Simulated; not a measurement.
# Response of Y2C to small distortions

```yaml
crystal:
  lattice:
    - [1.81242, 1.04640, 5.98800]
    - [-1.81242, 1.04640, 5.98800]
    - [0.00000, -2.09280, 5.98800]
  atoms:
    - { symbol: Y, position: [0.25793, 0.25793, 0.25793] }
    - { symbol: Y, position: [0.74207, 0.74207, 0.74207] }
    - { symbol: C, position: [0.00000, 0.00000, 0.00000] }
```

Atom numbers follow the list: Y1, Y2, C3.

The cell comes from COD entry 1531888, which wasn't checked; take it as a given geometry.

Computed with DFT, PBEsol, all-electron LAPW, scalar-relativistic.

Numerical set-up: a Γ-centred 11×11×11 k mesh, Fermi–Dirac smearing of 0.05 eV, basis error target 1 meV/atom, no spin polarisation.

The unchanged cell is at -2.85 GPa.

In a metal, stresses and small energies carry noise from the k mesh.

x, y and z are the Cartesian axes of the cell as listed; fractional coordinates follow a strain, and an engineering shear is twice the off-diagonal strain component.

Task: One change gave: energy change +4 meV/atom; stress change (xx, yy, zz, yz, xz, xy) 0.17, 0.05, 0.12, 0.96, 1.02, 1.05 GPa, compression positive; change of the force on Y1 (-0.130, -0.113, -0.018) eV/Å. Which change was it?
A. equal xy, yz and zx engineering shear strains of -2 %
B. equal xy, yz and zx engineering shear strains of -1 %
C. equal xy, yz and zx engineering shear strains of +1 %
D. equal xy, yz and zx engineering shear strains of +2 %

Result: A. For equal xy, yz and zx engineering shear strains of -1 %: energy change +1 meV/atom; stress change (xx, yy, zz, yz, xz, xy) 0.05, 0.00, 0.03, 0.47, 0.50, 0.51 GPa, compression positive; change of the force on Y1 (-0.063, -0.055, -0.004) eV/Å. For equal xy, yz and zx engineering shear strains of +1 %: energy change under 1 meV/atom; stress change (xx, yy, zz, yz, xz, xy) 0.01, 0.05, 0.03, -0.46, -0.48, -0.49 GPa, compression positive; change of the force on Y1 (0.060, 0.052, -0.004) eV/Å. For equal xy, yz and zx engineering shear strains of +2 %: energy change +4 meV/atom; stress change (xx, yy, zz, yz, xz, xy) 0.07, 0.14, 0.12, -0.91, -0.95, -0.96 GPa, compression positive; change of the force on Y1 (0.117, 0.102, -0.017) eV/Å.

Timing: 5 timed runs behind this (inputs of 3 atoms) took 92 s to 2.5 min of wall time each (median 2.5 min), on one thread of Arm Neoverse V2 or Intel Xeon 6975P-C (Granite Rapids). Launch command: `dft run input.yaml --threads 1 --pin off --max-ram 4096MiB --backend cpu --events-out ev --progress --plain --runs-dir out`. The hosts were shared, and the program was a development build.
